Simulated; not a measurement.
KLaF4 (P4/mmm) from a database of computed structures, relaxed with r2SCAN, was run under altered settings. All numbers are computed, without spin polarisation but where a row says otherwise.

```xyz
6
Lattice="4.0816 0.0000 0.0000 0.0000 4.0816 0.0000 0.0000 0.0000 6.1646" Properties=species:S:1:pos:R:3 pbc="T T T"
K     0.0000    0.0000    0.0000
La    2.0408    2.0408    3.0823
F     2.0408    0.0000    4.4181
F     0.0000    2.0408    1.7465
F     2.0408    0.0000    1.7465
F     0.0000    2.0408    4.4181
```

The base run's other keys:
```yaml
kpoints:
  mp_grid: { grid: [4, 4, 2] }
hamiltonian:
  xc: hse06
scf:
  occupations: { method: fixed }
  n_extra_bands: 5
```

It takes 15 iterations with 2013 plane waves at 420 eV and 12 k points, and leaves a mean stress of +0.42 GPa. The gap over this mesh is 9.000 eV. It ran on 4 threads of Arm Neoverse N1 (shared host).

Outcomes, with energy and stress as changes against the base:

| setting | outcome | ΔF (meV/atom) | Δ mean stress (GPa) | gap on the mesh (eV) | iterations | wall time |
| --- | --- | --- | --- | --- | --- | --- |
| PBE hybrid, exx coeff 0.05, omega 0.5 1/Å | converged | – | +1.2 | 6.842 | 11 | 26 s |
| PBE hybrid, exx coeff 1.5, omega 0.1 1/Å | refused | – | – | – | – | 0.04 s |
| scf.occupations: methfessel_paxton 0.05 | converged | 0.0 | 0.0 | 9.000 | 15 | 30 s |

A dash marks a value that wasn't obtained or can't be compared. Stress is positive in compression. The base took 31 s. The base's mesh is coarse for a hybrid, so its own values aren't converged.

- PBE hybrid, exx coeff 0.05, omega 0.5 1/Å. That is 5 % exact exchange, screened with ω = 0.5 1/Å, against HSE06's 25 % screened at 0.208 1/Å. The mean stress moves by +1.2 GPa and the gap on the mesh by -2.158 eV (to 6.842). Totals of different functionals aren't comparable.
- PBE hybrid, exx coeff 1.5, omega 0.1 1/Å. The input is refused before any iteration. Error: invalid value for `hamiltonian.xc.exx.coeff`: must be finite and in (0, 1]; got 1.5

Within 1 meV an atom, 0.1 GPa and 0.005 eV of the base stay: scf.occupations: methfessel_paxton 0.05.

Spin-orbit coupling is left out.

The stress of a hybrid is loosely converged in these runs.

The meshes of the hybrids are coarse, so their gaps aren't converged to the digits shown.
